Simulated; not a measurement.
## CdPtF6, a database entry at a rescaled volume

```
F Cd Pt
1.0
     5.13932    0.00000    0.00000
    -2.56966    4.45078    0.00000
    -2.56966    1.48359    4.89463
F Cd Pt
6 1 1
Direct
  0.24800 0.08500 0.78700
  0.91500 0.37600 0.78700
  0.62400 0.75200 0.78700
  0.75200 0.91500 0.21300
  0.08500 0.62400 0.21300
  0.37600 0.24800 0.21300
  0.50000 0.50000 0.50000
  0.00000 0.00000 0.00000
```

The numbers come from plane-wave PAW DFT: r2SCAN, no spin polarisation, 500 eV, 6×6×6 Γ-centred k points, fermi-dirac occupations (width 0.0119 eV). Nothing was relaxed.

Question: Is it stable against the elements?

Answer: -1.90 eV an atom against the elements' usual phases (free molecules for gases, crystals otherwise, with no correction for O₂ or N₂), so it is bound against them; other compounds may still compete. Relaxing would lower it.

Question: What is the band gap?

Answer: The gap is 2.88 eV, direct at the points sampled.

Question: What is the character of the valence top and the conduction bottom?

Answer: Within 0.7 eV of the edges, the states project mainly on Pt d (54 %) and F p (44 %) below the gap and on Pt d (54 %) and F p (35 %) above it.

Question: Which atom feels the largest force, and which way?

Answer: The largest is on F3 (and as large on other atoms): 0.79 eV/Å, components (-0.31, -0.33, -0.65). It makes 155° with the line to a nearest neighbour, Pt8 at 1.91 Å, pointing away from it.

Origin: a database entry at a rescaled volume. Caveats: no spin-orbit coupling, which can shift this gap by tenths of an eV.

Timing: the run behind this (8 atoms in its input) took 66 s of wall time on one thread (processor not recorded). The program was a development build.
